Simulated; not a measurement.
Stress against strain in SrO

```xyz
2
Lattice="0.0000 2.5698 2.5698 2.5698 0.0000 2.5698 2.5698 2.5698 0.0000" Properties=species:S:1:pos:R:3 pbc="T T T"
Sr    0.0000    0.0000    0.0000
O     2.5698    2.5698    2.5698
```

Atom numbers follow the list: Sr1, O2.

The conventional cell has a = 5.140 Å, b = 5.140 Å, c = 5.140 Å, α = 90.00°, β = 90.00°, γ = 90.00°. Sr (atom 1) has 6 O at 2.57 Å as nearest neighbours. Around O (atom 2) lie 6 Sr at 2.57 Å.

The cell is COD entry 1100027, as deposited and not checked against the literature; nothing was relaxed. It is an old determination, and later ones may differ.

All numbers below come from DFT, PBEsol, all-electron LAPW, scalar-relativistic.

Numerical set-up: a Γ-centred 8×8×8 k mesh, Fermi–Dirac smearing of 0.03 eV, basis error target 0.5 meV/atom, no spin polarisation.

The strain is applied along the Cartesian axes of the cell as listed (the other components stay zero). Fractional coordinates are held (clamped ions).

σ is the change of stress from the unstrained cell, whose pressure is -0.92 GPa (positive in compression); in σ tension is positive, so slopes are stress–strain coefficients at that pressure.

Only quantities that a quadratic follows smoothly over the whole series are listed; rougher ones are left out.

```csv
εzz,σzz (GPa),σxx (GPa)
-0.0200,-3.99,-0.99
-0.0100,-1.87,-0.48
0.0000,0.00,0.00
0.0200,3.06,0.90
```

Q: Fit the series and read off the stiffness at zero strain.

A: Least-squares fits y = p0 + p1 x + p2 x² to the rows give σzz (GPa): p1 = 176, p2 = -1200; σxx (GPa): p1 = 47.2, p2 = -120. So C11 = 176 GPa and C12 = 47 GPa, which gives B = (C11 + 2 C12)/3 = 90 GPa.

Q: One run, at εzz = 0.0100, is withheld. Predict its row.

A: The fits give 1.65, 0.46; the run gave 1.63, 0.46.

Run times: 5 timed runs behind this (inputs of 2 atoms) took 6.2 to 7.4 s of wall time each (median 6.5 s), on one thread of Intel Xeon 6975P-C (Granite Rapids) or Intel Xeon Platinum 8488C (Sapphire Rapids). Launch command: `dft run input.yaml --threads 1 --pin off --max-ram 3072MiB --backend cpu --events-out ev --progress --plain --runs-dir out`. The hosts were shared, so the times are rough. The program was a development build.
